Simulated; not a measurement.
# Ba2ScNbO6, space group Fm-3m: a relaxation of cell and ions

Run with the DFT code, driven from Python.

`run_vcrelax.py`
```python
"""Relax cell and ions of Ba2ScNbO6."""

import json
import warnings

import dft as az
from ase.data import atomic_numbers
import numpy as np
import spglib

SMEARING = "fixed"
CUTOFF_EV = 550
XC = "PBE"
K_DENSITY = 2.3

def edges_and_angles(cell):
    cell = np.asarray(cell)
    a, b, c = np.linalg.norm(cell, axis=1)
    cosines = cell[1] @ cell[2] / (b * c), cell[0] @ cell[2] / (a * c), cell[0] @ cell[1] / (a * b)
    return (a, b, c, *np.degrees(np.arccos(cosines)))

warnings.simplefilter("ignore", az.DeckWarning)

structure = (
    az.Lattice.fcc(8.28834076)
    .space_group(225)
    .atom("Ba", [0.25, 0.75, 0.75])
    .atom("Sc", [0.5, 0.0, 0.0])
    .atom("Nb", [0.0, 0.0, 0.0])
    .atom("O", [0.24382459, 0.0, 0.0])
    .primitive()
)

# every cell quantity that the symmetry leaves free
job = structure.calculation()
job = job.occupations(SMEARING)
job = job.pseudopotentials("paw")
job = job.basis(CUTOFF_EV).functional(XC)
job = job.kpoints(density=K_DENSITY).relax(max_steps=60, cell=True)
res = job.run(threads=1, backend="cpu", events_out="ba2scnbo6.ndjson")
with open("ba2scnbo6.ndjson") as stream:
    events = [json.loads(line) for line in stream]
steps = [e["data"] for e in events if e["event"] == "relax_step"]
data = res.report
print("step   energy (eV)     max force (eV/A)   P (GPa)  SCF")
for s in steps:
    print(f"{s['step']:4d} {s['lagrangian_ev']:15.5f} {s['allowed_force_max_ev_ang']:12.4f} {s['pressure_gpa']:10.3f} {s['n_scf']:5d}")

first, last = steps[0], steps[-1]
symbols = [site.symbol for site in res.lattice.sites]
print(f"energy gained {first['lagrangian_ev'] - last['lagrangian_ev']:.4f} eV in {len(steps) - 1} steps")
for label, vectors in (("before", first["cell_ang"]), ("after", res.lattice.cell_ang)):
    print(label, "a b c (A) {:.4f} {:.4f} {:.4f}  angles {:.2f} {:.2f} {:.2f}".format(*edges_and_angles(vectors)), f" V = {abs(np.linalg.det(vectors)):.3f} A^3")
print("final stress (GPa):", np.round(np.diag(data["stress_gpa"]), 3) + 0.0)

print("atom   start x y z (A)              end x y z (A)")
for symbol, a, b in zip(symbols, first["positions_ang"], last["positions_ang"]):
    print(f"{symbol:3s}", " ".join(f"{v:8.4f}" for v in a), "  ", " ".join(f"{v:8.4f}" for v in b))

fractions = [site.position_frac for site in res.lattice.sites]
numbers = [atomic_numbers[s] for s in symbols]
for tolerance in (1e-3, 1e-2, 1e-1):
    print(f"space group at {tolerance} A:", spglib.get_spacegroup((res.lattice.cell_ang, fractions, numbers), symprec=tolerance))

moved = np.linalg.norm(np.array(last["positions_ang"]) - np.array(first["positions_ang"]), axis=1)
print("displacement by atom (A):", " ".join(f"{s}:{d:.3f}" for s, d in zip(symbols, moved)))

print("%-22s %14.5f eV" % ("F = E - TS", data["free_energy_ev"]))
print("%-22s %14.5f eV" % ("E", data["internal_energy_ev"]))
print("%-22s %14.5f eV" % ("Harris-Foulkes", data["harris_foulkes_ev"]))
print("%-22s %14.5f eV" % ("Fermi level", data["fermi_energy_ev"]))
```

```console
$ python run_vcrelax.py
step   energy (eV)     max force (eV/A)   P (GPa)  SCF
   1    -22008.20436       0.2809     -0.459     6
   2    -22008.21133       0.0213      0.188     5
   3    -22008.21143       0.0008     -0.042     5
   4    -22008.21140       0.0008     -0.042     4
energy gained 0.0070 eV in 3 steps
before a b c (A) 5.8607 5.8607 5.8607  angles 60.00 60.00 60.00  V = 142.345 A^3
after a b c (A) 5.8598 5.8598 5.8598  angles 60.00 60.00 60.00  V = 142.275 A^3
final stress (GPa): [-0.042 -0.042 -0.042]
atom   start x y z (A)              end x y z (A)
Ba    2.0721   2.0721   2.0721      2.0717   2.0717   2.0717
Ba    6.2163   6.2163   6.2163      6.2152   6.2152   6.2152
Sc    4.1442   4.1442   4.1442      4.1435   4.1435   4.1435
Nb    0.0000   0.0000   0.0000     -0.0000  -0.0000   0.0000
O     2.0209   4.1442   4.1442      2.0123   4.1435   4.1435
O     4.1442   4.1442   2.0209      4.1435   4.1435   2.0123
O     4.1442   4.1442   6.2674      4.1435   4.1435   6.2747
O     4.1442   2.0209   4.1442      4.1435   2.0123   4.1435
O     4.1442   6.2674   4.1442      4.1435   6.2747   4.1435
O     6.2674   4.1442   4.1442      6.2747   4.1435   4.1435
space group at 0.001 A: Fm-3m (225)
space group at 0.01 A: Fm-3m (225)
space group at 0.1 A: Fm-3m (225)
displacement by atom (A): Ba:0.001 Ba:0.002 Sc:0.001 Nb:0.000 O:0.009 O:0.009 O:0.007 O:0.009 O:0.007 O:0.007
F = E - TS               -22008.21140 eV
E                        -22008.21140 eV
Harris-Foulkes           -22008.21140 eV
Fermi level                   9.64445 eV
```

Absolute energies stand on the zero of these potentials, so only differences at equal settings mean something. A total without «per atom» is that of the cell as typed. Spin is left out of this run. Under fixed occupations the level called the Fermi level is the highest filled one on the SCF mesh; off the mesh a filled band can lie a little above it. The zero of the levels is a convention of the potentials, so an absolute Fermi energy is no work function. Energies along a relaxation are free energies. Rows at an unchanged volume are solved on a plane-wave basis chosen afresh for that cell, so the energy jumps there and such rows are no steps of the walk. Edges and angles are those of the cell as typed, here a primitive one, not of the conventional cell. This cell is a computed structure, which may not be the phase found in nature. Finished in 21 s on 1 thread of Intel(R) Xeon(R) Platinum 8259CL CPU @ 2.50GHz (Skylake/Cascade Lake), with other jobs on the host, peak memory 0.62 GiB.

(Lines on the test bed's own set-up are left out of the output.)
